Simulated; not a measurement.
Runs of the program on Ta2Se. It takes space group P4/nmm (No. 129, tetragonal). Conventional cell: a = 3.375 Å, b = 3.375 Å, c = 9.832 Å, α = 90.00°, β = 90.00°, γ = 90.00°. Ta (site symmetry 4mm) is surrounded by 9 Ta at 2.83 to 3.17 Å and 1 Se at 2.84 Å. Ta (site symmetry 4mm) is surrounded by 4 Se at 2.67 Å and 4 Ta at 2.90 Å. Se (site symmetry 4mm) is surrounded by 5 Ta at 2.67 to 2.84 Å.

| level | U | hubbard projectors | double counting | gap on the mesh (eV) | pressure (GPa) | largest force (eV/Å) |
| --- | --- | --- | --- | --- | --- | --- |
| r2SCAN+U | Ta d U = 3 eV | ortho-atomic (the default) | fll (the default) | none | (a) | 0.35 |
| r2SCAN | - | - | - | none | 0.7 | 0.15 |
| r2SCAN+U | Ta d U = 1 eV | ortho-atomic (the default) | fll (the default) | none | 1.5 | 0.12 |
| r2SCAN+U | Ta d U = 4 eV | ortho-atomic (the default) | fll (the default) | none | 4.6 | 0.60 |
| r2SCAN+U | Ta d U = 8 eV | ortho-atomic (the default) | fll (the default) | none | 18.6 | 1.89 |
| r2SCAN+U | Ta d U = 2 eV | ortho-atomic (the default) | fll (the default) | none | 2.3 | 0.19 |
| r2SCAN+U | Ta d U = 6 eV | ortho-atomic (the default) | fll (the default) | none | 10.0 | 1.61 |
| r2SCAN+U | Ta d U = 5 eV | ortho-atomic (the default) | fll (the default) | none | (c) | (b) |

Alike in all rows: task band structure; potentials or basis built-in PAW; no spin polarisation; cell as given; k mesh 8 × 8 × 3; cutoff (eV) 500; smearing fermi-dirac 0.05 eV.

Fill in the values left out.

(a) 3.3; (b) 1.02; (c) 6.6.

Caveats: spin-orbit coupling is left out, which moves the levels of the heavy elements; the PAW data sets come from PBE, with cores solved anew for the run's functional, which leaves a small shift of forces and pressure; U without spin polarisation on a metal has little footing (some runs); forces of over 1 eV/Å show positions far from the minimum, so gaps and moduli don't describe the material at rest (some runs).

A k mesh can miss the band edges, and the runs leave out spin-orbit coupling on Se, Ta.

A gap of «none» marks a metal or a gap under the smearing width.

Wall times with 6 atoms in the input: r2SCAN+U band structure (7 runs), 49 to 69 s each; r2SCAN band structure, 57 s. They ran on 2 threads of Arm Neoverse V1. Launch command: `dft run input.yaml --threads 2 --pin off --max-ram 5632MiB --backend cpu --events-out ev --progress --plain --runs-dir out`. The times give a sense of scale, and aren't a controlled comparison. The hosts were shared, so the times are rough. The program was a development build.
